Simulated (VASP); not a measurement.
# ZrSe₂, band structure: which settings are enough?

ZrSe₂, P-3m1 (no. 164), 3 atoms in the cell. LDA, spin-orbit coupling; PAW potentials Zr_sv, Se (LDA set). VASP 6.6.1.

Wanted: band energies at the path's corners within 0.1 eV; gap on the path within 0.05 eV.

What the run is for: bands; Route: fixed density (ICHARG 11).

Caution: the series after EDIFF ran at its loose choice, so their scatter is partly unfinished convergence.

Band energies at the path's corners: the four highest filled and four next bands alone, counted from the valence top.

POSCAR:
```
ZrSe2
1.0
    3.7980000000      0.0000000000      0.0000000000
   -1.8990000000      3.2891644836      0.0000000000
    0.0000000000      0.0000000000      6.1920000000
Zr Se
1 2
Direct
    0.0000000000      0.0000000000      0.0000000000
    0.6666666667      0.3333333333      0.7500000000
    0.3333333333      0.6666666667      0.2500000000
```

The series start from Plane-wave cutoff (eV): 260; k-point mesh: 6 × 6 × 3; k points a path segment: 12; Electronic threshold (eV): 1e-6; Bands in all (NBANDS): 50; Highest l that the mixer handles (LMAXMIX): 4. Each series keeps the choices made before it, and each single choice may use up half of a tolerance. Times cover all steps of a run.

## Plane-wave cutoff (eV)

| Plane-wave cutoff (eV) | Band energies at the path's corners, largest deviation (eV) | Gap on the path (eV) | Time (s) |
|---|---|---|---|
| 180 | 0.05 | 0.121 | 34 |
| 230 | 0.00 | 0.137 | 39 |
| 260 | 0.00 | 0.136 | 55 |
| 300 | 0.00 | 0.136 | 52 |
| 370 | 0.00 | 0.136 | 69 |
| 460 (reference) | 0.00 | 0.136 | 129 |

Chosen: 230, the loosest value from which every tighter one stays within half of the tolerance.

## k-point mesh

| k-point mesh | Band energies at the path's corners, largest deviation (eV) | Gap on the path (eV) |
|---|---|---|
| 3 × 3 × 2 | 0.12 | 0.056 |
| 4 × 4 × 2 | 0.07 | 0.097 |
| 4 × 4 × 3 | 0.06 | 0.102 |
| 6 × 6 × 3 | 0.02 | 0.137 |
| 7 × 7 × 4 | 0.01 | 0.144 |
| 8 × 8 × 5 | 0.00 | 0.147 |
| 11 × 11 × 6 (reference) | 0.00 | 0.151 |

Chosen: 6 × 6 × 3.

## k points a path segment

| k points a path segment | Band energies at the path's corners, largest deviation (eV) | Gap on the path (eV) | Time (s) |
|---|---|---|---|
| 5 | 0.00 | 0.137 | 24 |
| 8 | 0.00 | 0.137 | 31 |
| 12 | 0.00 | 0.137 | 39 |
| 20 | 0.00 | 0.137 | 62 |
| 32 (reference) | 0.00 | 0.137 | 92 |

Chosen: 5.

## Electronic threshold (eV)

| Electronic threshold (eV) | Band energies at the path's corners, largest deviation (eV) | Gap on the path (eV) | Time (s) |
|---|---|---|---|
| 0.001 | 0.00 | 0.137 | 20 |
| 0.0001 | 0.00 | 0.137 | 21 |
| 1e-5 | 0.00 | 0.137 | 22 |
| 1e-6 | 0.00 | 0.137 | 24 |
| 1e-7 (reference) | 0.00 | 0.137 | 26 |

Chosen: 0.001.

## Bands in all (NBANDS)

| Bands in all (NBANDS) | Band energies at the path's corners, largest deviation (eV) | Gap on the path (eV) | Time (s) |
|---|---|---|---|
| 28 | 0.14 | 0.134 | 13 |
| 30 | 0.00 | 0.134 | 14 |
| 32 | 0.00 | 0.135 | 15 |
| 36 | 0.00 | 0.136 | 15 |
| 50 | 0.00 | 0.137 | 20 |
| 70 (reference) | 0.00 | 0.138 | 25 |

Chosen: 30.

All of these runs have EDIFF = 0.001, as chosen above, so part of the differences may be unfinished self-consistency or another electronic state.

## Highest l that the mixer handles (LMAXMIX)

| Highest l that the mixer handles (LMAXMIX) | Band energies at the path's corners, largest deviation (eV) | Gap on the path (eV) | Time (s) |
|---|---|---|---|
| 4 | 0.00 | 0.134 | 14 |
| 2 | 0.00 | 0.135 | 13 |
| 6 | 0.00 | 0.134 | 13 |

Chosen: 4; no other choice that stays within half of the tolerance saves 30 % of the time.

## All choices together

| Input | Band energies at the path's corners, largest deviation (eV) | Gap on the path (eV) | Time (s) |
|---|---|---|---|
| the program's defaults (naive) | 0.05 | 0.111 | 18 |
| chosen settings | 0.02 | 0.134 | 14 |
| reference settings throughout | 0.00 | 0.150 | 666 |

The tolerance is met.

## The input

INCAR.step1:
```
ALGO     = Normal         # electronic algorithm
EDIFF    = 0.001          # SCF threshold, eV
EFERMI   = MIDGAP       
ENCUT    = 230            # plane-wave cutoff, eV
GGA      = CA             # functional
GGA_COMPAT= False        
ISMEAR   = 0              # smearing method
KPAR     = 2            
LASPH    = True           # aspherical terms in the spheres
LCHARG   = True           # write CHGCAR
LMAXMIX  = 4              # l up to which the mixer works
LORBIT   = 11             # projections on sites
LREAL    = False          # projectors in reciprocal space
LSORBIT  = True           # spin-orbit coupling
LWAVE    = False          # write WAVECAR
MAGMOM   = 0 0 0 0 0 0 0 0 0 # initial moments
NBANDS   = 30             # bands
NELM     = 200            # most SCF steps
PREC     = Accurate       # precision mode
SIGMA    = 0.03           # smearing width, eV
```

INCAR.step2, as INCAR.step1 but for:
```
- LCHARG = True
+ ICHARG = 11
+ LCHARG = False
```

KPOINTS.step1:
```
Automatic mesh
0
Gamma
  6 6 3
  0 0 0
```

KPOINTS.step2:
```
path GMKGALHA,LM,KH
5
line-mode
reciprocal
 0.0000000000  0.0000000000  0.0000000000  G
 0.5000000000  0.0000000000  0.0000000000  M

 0.5000000000  0.0000000000  0.0000000000  M
 0.3333333333  0.3333333333  0.0000000000  K

 0.3333333333  0.3333333333  0.0000000000  K
 0.0000000000  0.0000000000  0.0000000000  G

 0.0000000000  0.0000000000  0.0000000000  G
 0.0000000000  0.0000000000  0.5000000000  A

 0.0000000000  0.0000000000  0.5000000000  A
 0.5000000000  0.0000000000  0.5000000000  L

 0.5000000000  0.0000000000  0.5000000000  L
 0.3333333333  0.3333333333  0.5000000000  H

 0.3333333333  0.3333333333  0.5000000000  H
 0.0000000000  0.0000000000  0.5000000000  A

 0.5000000000  0.0000000000  0.5000000000  L
 0.5000000000  0.0000000000  0.0000000000  M

 0.3333333333  0.3333333333  0.0000000000  K
 0.3333333333  0.3333333333  0.5000000000  H
```

Commands (each step's output is kept before the next begins):
```
cat potpaw_LDA.64/Zr_sv/POTCAR potpaw_LDA.64/Se/POTCAR > POTCAR
cp INCAR.step1 INCAR
cp KPOINTS.step1 KPOINTS
mpirun -np 2 vasp_ncl > vasp.out
cp INCAR.step2 INCAR
cp KPOINTS.step2 KPOINTS
mpirun -np 2 vasp_ncl > vasp.out
```

The naive input happens to agree within the tolerance here, in 18 s.

Limits: LDA gaps are mostly well below measured ones; 5 points a segment give these numbers, but are too few to draw the bands.

The chosen input took VASP 6.6.1 14 s on 2 cores (Intel Xeon 6975P-C (Granite Rapids)), a shared host.

## An input that fails: mixing far too strong

What the run shows: internal error in RAD_INT: RHOPS /= RHOAE If you are not a developer, you should not encounter this problem. Please submit a bug report.

Changes against the starting input:
```
- NELM = 200
+ NELM = 73
+ IMIX = 1
+ AMIX = 2.0
+ BMIX = 0.0001
```
